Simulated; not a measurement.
# TbP (Fm-3m): further runs

Runs on TbP. Level: PBEsol. Tasks: single point, relaxation of cell and atoms.

Everything below comes from runs of the program. Logs are shortened: lines on timing, memory, paths and dates and some standing lists are left out, and cuts for length are marked.

### Step 1. The crystal as given

It takes space group Fm-3m (No. 225, cubic). The conventional cell has a = 5.688 Å, b = 5.688 Å, c = 5.688 Å, α = 90.00°, β = 90.00°, γ = 90.00°. Tb (site symmetry m-3m) has 6 P at 2.84 Å as nearest neighbours. Around P (site symmetry m-3m) lie 6 Tb at 2.84 Å.

### Step 2. Single point, PBEsol, collinear spin, random start

Input file input.yaml:

```yaml
crystal:
  lattice:
    - [0.0, 2.844, 2.844]
    - [2.844, 0.0, 2.844]
    - [2.844, 2.844, 0.0]
  atoms:
    - { symbol: Tb, position: [0.0, 0.0, 0.0], spin: -5.71 }
    - { symbol: P, position: [0.5, 0.5, 0.5] }
hamiltonian:
  xc: pbesol
  pseudopotentials: { kind: paw }
magnetization:
  spin_polarized: true
kpoints:
  mp_grid: { grid: [8, 8, 8] }
scf:
  occupations: { method: fermi_dirac, width: 0.05 }
output:
  forces: true
  stress: true
  eigenvalues: true
```

Potentials or basis: built-in PAW.

Launch:

```bash
$ dft run input.yaml --threads 2 --pin off --max-ram 5632MiB --backend cpu --events-out ev --progress --plain --runs-dir out
```

Standard output:

```text
Warning: RAYON_NUM_THREADS=2 ignored (pool sized by the plan → 2); use --threads N
Engine: dft, aarch64-unknown-linux-gnu
Pseudopotentials: kind: paw
Pseudopotential: Tb, paw, valence charge 19, recommended cutoff 420 eV (normal), Tb.paw
Pseudopotential: P, paw, valence charge 5, recommended cutoff 420 eV (normal), P.paw
Functional definition: PBEsol
  exchange = pbesol_x
  correlation = pbesol_c
Crystal: 2 atoms, lattice volume = 46.006 Å³
Basis set: ecut = 420 eV, 893 PW (Γ), exchange–correlation on 54×54×54 points (8 copies of the dense FFT grid, shifted against one another)
Bands: 19, of which v1, the nominal top of the filled ones, is band 12 counted from 1 (11 counted from 0)
Symmetry: 48 space group operations
Space group: Fm-3m (ITA 225), of the structure as read, at distance tolerance 3.6e-5 Å
Magnetic group: BNS 225.116 (UNI 1618), of the structure as read, at distance tolerance 3.6e-5 Å
k-points: 29 of 512
Non-local potential: Tb, projectors of the file, l = 0: 3, l = 1: 2, l = 2: 2, l = 3: 3
Non-local potential: P, projectors of the file, l = 0: 2, l = 1: 2, l = 2: 2
PAW form: soft (Blöchl's): semilocal exchange-correlation on the pseudo side does not see the compensation charge
PAW frozen core: Tb, regenerated for the run's functional, and the local potential with it (the file was generated under x = pbe(κ = 0.804, μ = 0.2195149727645171), c = pbe(β = 0.06672455060314922))
PAW frozen core: P, regenerated for the run's functional, and the local potential with it (the file was generated under x = pbe(κ = 0.804, μ = 0.2195149727645171), c = pbe(β = 0.06672455060314922))
PAW one-centre angular grid: Tb, 590 points (default); XC on 64 Gauss nodes
PAW one-centre angular grid: P, 110 points (default); XC on 64 Gauss nodes
Initial density: superposition of atomic densities (chi_scale 0.1, normalization cell)
Starting moments: Σ|m| = 5.71 μB on 1 of 2 sites
Initial wavefunctions: pseudopotential atomic-orbital guess
Functional: x = pbesol(κ = 0.804, μ = 0.12345679012345678), c = pbesol(β = 0.046)
SCF iter   1: F=—  HF=-10582.592181 eV  |F-HF|=—  |Δ(HF+E_count)|=         —  Δρ=4.84e-2 (↑4.84e-2 ↓1.80e-2)  dr2=2.05e0  dr2_m=2.25e-1  M=-5.960 μB ∫|m|=5.960 μB  β_m=0.30  ethr=3.10e-3  ⟨swp⟩=6.0  Hψ=5622  notcnv=0
Mixer restart at iter 1: flushing history
preconditioner: auto → Kerker (q_TF=auto, 2.448 Å⁻¹)  [metal: Δε(μ)=0.018 eV  Ē_g=11.095 eV  σ=0.050 eV  W_gap=0.09  n_scr=14 (ndim 8)  ℏωp=25.7 eV  f_vac=0.000  D(μ)=1.60/eV (n_scr^D=14)]
spin=Collinear: Kerker preconditioning applied to the charge; magnetization (m = ρ↑ − ρ↓) channel mixes plain (no charge-response kernel on spin).
SCF iter   2: F=—  HF=-10581.425822 eV  |F-HF|=—  |Δ(HF+E_count)|=    1.17e0  Δρ=3.48e-2 (↑3.48e-2 ↓1.47e-2)  dr2=9.55e-1  dr2_m=1.60e-1  M=-5.967 μB ∫|m|=5.967 μB  β_m=0.65  ethr=3.10e-3  ⟨swp⟩=3.0  Hψ=2446  notcnv=0  defer=1
SCF iter   3: F=—  HF=-10581.144576 eV  |F-HF|=—  |Δ(HF+E_count)|=   2.81e-1  Δρ=2.11e-2 (↑2.11e-2 ↓9.10e-3)  dr2=4.10e-1  dr2_m=1.61e-2  M=-6.015 μB ∫|m|=6.016 μB  β_m=0.56  ethr=3.10e-3  ⟨swp⟩=3.5  Hψ=2395  notcnv=0
SCF iter   4: F=—  HF=-10580.360923 eV  |F-HF|=—  |Δ(HF+E_count)|=   7.84e-1  Δρ=4.29e-3 (↑4.29e-3 ↓2.72e-3)  dr2=1.87e-2  dr2_m=1.98e-3  M=-6.011 μB ∫|m|=6.013 μB  β_m=0.78  ethr=1.71e-3  ⟨swp⟩=3.2  Hψ=2701  notcnv=0
SCF iter   5: F=—  HF=-10580.329176 eV  |F-HF|=—  |Δ(HF+E_count)|=   3.17e-2  Δρ=1.08e-3 (↑8.13e-4 ↓1.08e-3)  dr2=1.01e-3  dr2_m=1.71e-4  M=-6.016 μB ∫|m|=6.019 μB  β_m=0.89  ethr=7.80e-5  ⟨swp⟩=2.5  Hψ=2604  notcnv=0
SCF iter   6: F=—  HF=-10580.328872 eV  |F-HF|=—  |Δ(HF+E_count)|=         —  Δρ=9.48e-3 (↑9.48e-3 ↓2.51e-4)  dr2=6.58e-3  dr2_m=9.50e-3  M=-6.019 μB ∫|m|=6.024 μB  β_m=0.89  ethr=4.23e-6  ⟨swp⟩=2.5  Hψ=1993  notcnv=0
Mixer restart at iter 6: flushing history
iteration 6: the lowest order of the open f orbitals that was found in this iteration's bands is taken; the next order that was found lies 24 meV over it there
SCF iter   7: F=—  HF=-10580.371734 eV  |F-HF|=—  |Δ(HF+E_count)|=         —  Δρ=2.91e-3 (↑2.91e-3 ↓5.61e-4)  dr2=1.80e-3  dr2_m=1.08e-3  M=-6.012 μB ∫|m|=6.017 μB  β_m=0.89  ethr=4.23e-6  ⟨swp⟩=2.2  Hψ=2218  notcnv=0
Mixer restart at iter 7: flushing history
SCF iter   8: F=—  HF=-10580.373600 eV  |F-HF|=—  |Δ(HF+E_count)|=         —  Δρ=9.28e-4 (↑9.28e-4 ↓4.55e-4)  dr2=1.98e-4  dr2_m=8.46e-5  M=-6.015 μB ∫|m|=6.022 μB  β_m=0.89  ethr=4.23e-6  ⟨swp⟩=2.0  Hψ=2182  notcnv=0
Mixer restart at iter 8: flushing history
SCF iter   9: F=—  HF=-10580.374230 eV  |F-HF|=—  |Δ(HF+E_count)|=   6.29e-4  Δρ=8.08e-4 (↑8.08e-4 ↓4.78e-4)  dr2=4.42e-4  dr2_m=3.89e-5  M=-6.014 μB ∫|m|=6.022 μB  β_m=0.91  ethr=8.27e-7  ⟨swp⟩=2.3  Hψ=2172  notcnv=0
SCF iter  10: F=—  HF=-10580.374267 eV  |F-HF|=—  |Δ(HF+E_count)|=   3.74e-5  Δρ=6.57e-4 (↑6.57e-4 ↓4.94e-4)  dr2=3.57e-4  dr2_m=1.84e-5  M=-6.016 μB ∫|m|=6.024 μB  β_m=0.48  ethr=8.27e-7  ⟨swp⟩=2.5  Hψ=2501  notcnv=0
SCF iter  11: F=—  HF=-10580.374199 eV  |F-HF|=—  |Δ(HF+E_count)|=   6.83e-5  Δρ=2.01e-4 (↑2.01e-4 ↓2.61e-5)  dr2=6.98e-6  dr2_m=3.94e-6  M=-6.015 μB ∫|m|=6.025 μB  β_m=0.85  ethr=8.27e-7  ⟨swp⟩=2.0  Hψ=2103  notcnv=0
SCF iter  12: F=—  HF=-10580.665651 eV  |F-HF|=—  |Δ(HF+E_count)|=         —  Δρ=1.39e-2 (↑1.39e-2 ↓6.74e-5)  dr2=1.21e-2  dr2_m=2.05e-2  M=-6.012 μB ∫|m|=6.020 μB  β_m=1.00  ethr=2.91e-8  ⟨swp⟩=2.1  Hψ=2052  notcnv=0
Mixer restart at iter 12: flushing history
SCF iter  13: F=—  HF=-10580.348346 eV  |F-HF|=—  |Δ(HF+E_count)|=   3.17e-1  Δρ=9.75e-4 (↑9.75e-4 ↓7.21e-4)  dr2=4.38e-4  dr2_m=2.11e-5  M=-6.011 μB ∫|m|=6.018 μB  β_m=0.85  ethr=2.08e-4  ⟨swp⟩=2.3  Hψ=1785  notcnv=0
SCF iter  14: F=—  HF=-10580.348591 eV  |F-HF|=—  |Δ(HF+E_count)|=   2.45e-4  Δρ=7.87e-4 (↑7.87e-4 ↓6.83e-4)  dr2=7.84e-4  dr2_m=3.84e-6  M=-6.013 μB ∫|m|=6.021 μB  β_m=0.85  ethr=1.82e-6  ⟨swp⟩=2.1  Hψ=2446  notcnv=0
SCF iter  15: F=—  HF=-10580.348205 eV  |F-HF|=—  |Δ(HF+E_count)|=         —  Δρ=1.71e-4 (↑1.71e-4 ↓1.16e-4)  dr2=1.19e-5  dr2_m=1.19e-6  M=-6.012 μB ∫|m|=6.020 μB  ethr=1.82e-6  ⟨swp⟩=2.0  Hψ=2045  notcnv=0
Mixer restart at iter 15: flushing history
SCF iter  16: F=—  HF=-10580.374232 eV  |F-HF|=—  |Δ(HF+E_count)|=         —  Δρ=2.45e-5 (↑2.45e-5 ↓1.21e-5)  dr2=2.04e-7  dr2_m=4.95e-8  M=-6.016 μB ∫|m|=6.026 μB  β_m=0.85  ethr=2.91e-8  ⟨swp⟩=6.7  Hψ=4125  notcnv=2
SCF iter  17: F=—  HF=-10580.374232 eV  |F-HF|=—  |Δ(HF+E_count)|=   5.85e-7  Δρ=2.79e-5 (↑2.79e-5 ↓6.92e-6)  dr2=3.04e-7  dr2_m=5.86e-8  M=-6.015 μB ∫|m|=6.026 μB  β_m=0.92  ethr=8.52e-10  ⟨swp⟩=2.0  Hψ=2298  notcnv=0
SCF iter  18: F=—  HF=-10580.374233 eV  |F-HF|=—  |Δ(HF+E_count)|=   4.27e-7  Δρ=1.36e-5 (↑1.36e-5 ↓6.37e-6)  dr2=1.65e-8  dr2_m=3.38e-8  M=-6.015 μB ∫|m|=6.026 μB  β_m=0.96  ethr=8.52e-10  ⟨swp⟩=2.0  Hψ=1931  notcnv=0
SCF iter  19: F=—  HF=-10580.374233 eV  |F-HF|=—  |Δ(HF+E_count)|=   1.73e-7  Δρ=7.59e-6 (↑7.59e-6 ↓3.23e-6)  dr2=6.82e-8  dr2_m=2.22e-9  M=-6.015 μB ∫|m|=6.025 μB  β_m=0.90  ethr=6.87e-11  ⟨swp⟩=2.8  Hψ=2243  notcnv=0
SCF iter  20: F=—  HF=-10580.374233 eV  |F-HF|=—  |Δ(HF+E_count)|=   4.23e-8  Δρ=2.74e-6 (↑2.74e-6 ↓9.81e-7)  dr2=5.22e-9  dr2_m=4.51e-10  M=-6.015 μB ∫|m|=6.025 μB  β_m=0.95  ethr=6.87e-11  ⟨swp⟩=2.0  Hψ=1931  notcnv=0
SCF iter  21: F=-10580.374233 eV  HF=-10580.374233 eV  |F-HF|=4.65e-9  |Δ(HF+E_count)|=   1.57e-9  Δρ=3.84e-6 (↑3.84e-6 ↓1.89e-7)  dr2=5.41e-9  dr2_m=1.58e-9  M=-6.015 μB ∫|m|=6.025 μB  ethr=2.17e-11  ⟨swp⟩=3.4  Hψ=4968  notcnv=0
SCF 1 converged in 21 iterations: F = -10580.374233 eV  dr2 = 5.41e-9
SCF converged after 21 iterations
Magnetization: -6.0154 μB (8.9923 up, 15.0077 down)
Absolute magnetization: 6.0255 μB (∫|ρ↑−ρ↓|, with the PAW one-centre terms)
Spin contamination: 0.0422 ħ² per cell (⟨S²⟩ above its minimum at these occupations)
Per-site moments (μB) at R_I (Å): [(-5.933806918724231, 1.17315), (-0.00024963476864274867, 1.17315)]
Free energy (F): -10580.374233 eV
Harris-Foulkes:  -10580.374233 eV  (|F-HF|=4.65e-9)
Internal energy: -10580.323554 eV  (E = F + TS)
E sigma→0 (E₀):  -10580.348894 eV
Entropy (-TS):   -0.050679 eV (-25.339 meV/atom)
Fermi energy:    11.102880 eV
--- Per-component energies (eV) ---
  E_band       = -13.317121
  E_kinetic    = 425.313755
  E_local      = -2994.547596  (includes V_loc(G=0)·N_el)
  E_nonlocal   = 694.369618
  E_hartree    = 1207.719095
  E_xc         = -250.917355
  E_vxc        = -267.790603  (∫ρ·V_xc dr)
  E_paw        = -7160.820820  (= ΣΔE_a)
  E_vpaw       = -286.105443  (= ΣTr[D̂ρ^β])
  E_aug_tail   = -0.000001  (compensation charges beyond the density's cutoff)
  E_ewald      = -2502.224482
  E_core_change = 0.784232  (= ΣΔE_core)
  E_smearing   = -0.050679  (= −TS)
  E_closure    = -0.000000  (closes the sum)
  Σ components = -10580.374233   (vs F -10580.374233, Δ=0.00e0)
--- Forces (eV/Å), atoms counted from 1 ---
  atom   1  Tb    -0.00000000     0.00000000    -0.00000000
  atom   2  P      0.00000000    -0.00000000     0.00000000
  max |Σ_I F_I| component: 1.64e-30 eV/Å
--- Stress (GPa, compression-positive) ---
       -4.234720       0.000000       0.000000
        0.000000      -4.234720       0.000000
        0.000000       0.000000      -4.234720
  P = ⅓ Tr σ = -4.2347 GPa (-42.347 kbar)
--- Band table (eV; the first three rows and the last of 58) ---
  k-point 0 ↑: bands = ["-32.2453", "-9.4277", "-9.4277", "-9.4277", "0.7239", "10.3906", "10.3906", "10.3906", "10.9478", "11.6235", "11.6235", "11.6235", "12.5443", "12.5443", "12.5443", "12.8629", "12.8629", "12.8629", "13.7592"]
  k-point 1 ↑: bands = ["-32.2429", "-9.4864", "-9.4328", "-9.4328", "0.9384", "9.8923", "10.2083", "10.2083", "10.9460", "11.5856", "11.5856", "11.6242", "11.7126", "11.8655", "11.8655", "13.2559", "13.2559", "13.4118", "14.8538"]
  k-point 2 ↑: bands = ["-32.2369", "-9.6230", "-9.4450", "-9.4450", "1.5030", "8.5979", "9.7222", "9.7222", "10.9583", "11.3490", "11.4165", "11.4165", "11.5363", "11.5363", "11.6260", "13.8374", "14.0823", "14.0823", "16.7100"]
  k-point 28 ↓: bands = ["-34.8138", "-11.4639", "-11.4639", "-11.4037", "1.9832", "6.6722", "6.7149", "6.7149", "6.7544", "6.7544", "6.7870", "7.4422", "8.7632", "8.8715", "8.8715", "13.9989", "13.9989", "14.9903", "16.2680"]
```

It took 12 s on 2 threads of Arm Neoverse N1, shared host; peak memory 0.37 GiB.

What came out:

```
Free energy            : -10580.3742 eV
Pressure               : -4.2 GPa
Band gap on the k mesh : none (metal or under the smearing width)
Net moment             : -6.02 μB per cell
Absolute moment        : 6.03 μB per cell
Site moments           : Tb -5.93; P -0.00 μB
```

Levels at points of the mesh, in eV from the Fermi level:
Spin up:
```csv
k point,band 7,band 8,band 9,band 10,band 11,band 12
"(0.00, 0.00, 0.00)",-0.71,-0.71,-0.16,0.52,0.52,0.52
"(0.00, 0.00, -0.50)",-2.00,-2.00,-0.09,0.13,0.14,0.14
"(0.00, -0.50, -0.50)",-0.94,-0.94,-0.37,-0.02,0.13,0.27
```
Spin down:
| k point | band 12 | band 13 | band 14 | band 15 | band 16 | band 17 | band 18 | band 19 |
| --- | --- | --- | --- | --- | --- | --- | --- | --- |
| (0.00, 0.00, 0.00) | -3.72 | 0.57 | 0.57 | 0.57 | 1.32 | 1.32 | 1.32 | 2.04 |
| (0.00, 0.00, -0.50) | -4.31 | -3.68 | -2.20 | -2.20 | 4.10 | 4.20 | 4.20 | 4.48 |
| (0.00, -0.50, -0.50) | -3.66 | -2.49 | -0.68 | -0.50 | -0.50 | 3.23 | 4.22 | 5.15 |

Caveat: the magnetic or orbital state may not be the lowest; spin-orbit coupling is left out, which moves the levels of the heavy elements; without U or exact exchange the f levels are misplaced, which can close gaps and shift moments and volumes; the PAW data sets come from PBE, with cores solved anew for the run's functional, which leaves a small shift of forces and pressure. The state reached can hang on the start; a lower one may exist.

[end of part 1 of 2]
